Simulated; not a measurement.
## How far is PAW off for LaH₂?

```xyz
3
Lattice="0.0000 2.8290 2.8290 2.8290 0.0000 2.8290 2.8290 2.8290 0.0000" Properties=species:S:1:pos:R:3 pbc="T T T"
La    0.0000    0.0000    0.0000
H     1.4145    1.4145    1.4145
H     4.2435    4.2435    4.2435
```

Atom numbers follow the list: La1, H2, H3.

The conventional cell has a = 5.658 Å, b = 5.658 Å, c = 5.658 Å, α = 90.00°, β = 90.00°, γ = 90.00°. Around La (atom 1) lie 8 H at 2.45 Å. H (atom 2) has 4 La at 2.45 Å as nearest neighbours.

The cell is COD entry 1538926, as deposited and not checked against the literature; nothing was relaxed.

No spin–orbit coupling, which matters for the heavy atoms here.

Methods: DFT, PBE, PAW with the program's default frozen-core files, scalar-relativistic; DFT, PBE, all-electron PAW with datasets made for the crystal, scalar-relativistic; DFT, PBE, all-electron LAPW, scalar-relativistic.

For PAW: a Γ-centred 7×7×7 k mesh, Fermi–Dirac smearing of 0.01 eV, cutoff 420 eV, no spin polarisation. The crystal-made all-electron datasets (AE datasets) take a cutoff of 260 eV at this cell. LAPW targets a basis error of 0.5 meV/atom. The runs share mesh, smearing and spin set-up. Plane-wave (PAW) pressures include the program's estimate of the Pulay term.

Stress and pressure are positive in compression.

Levels count from the Fermi level.

```tsv
quantity	PAW	AE datasets	LAPW
pressure (GPa)	0.15	0.18	0.18
highest filled level at L (eV)	-2.592	-2.592	-2.592
lowest empty level at L (eV)	1.068	1.066	1.066
highest filled level at K (eV)	-0.826	-0.827	-0.827
lowest empty level at K (eV)	?	1.594	1.594
highest filled level at W (eV)	-0.602	-0.604	-0.604
lowest empty level at W (eV)	?	1.182	1.182
```

Q: What belongs in the row "lowest empty level at W (eV)", column "PAW"?

A: 1.170.

Q: Give the missing entry: row "lowest empty level at K (eV)", column "PAW".

A: 1.573.

Time and hardware: 3 timed runs behind this (inputs of 3 atoms) took 5.7 to 14 s of wall time each, on one thread (processor not recorded). The program was a development build.
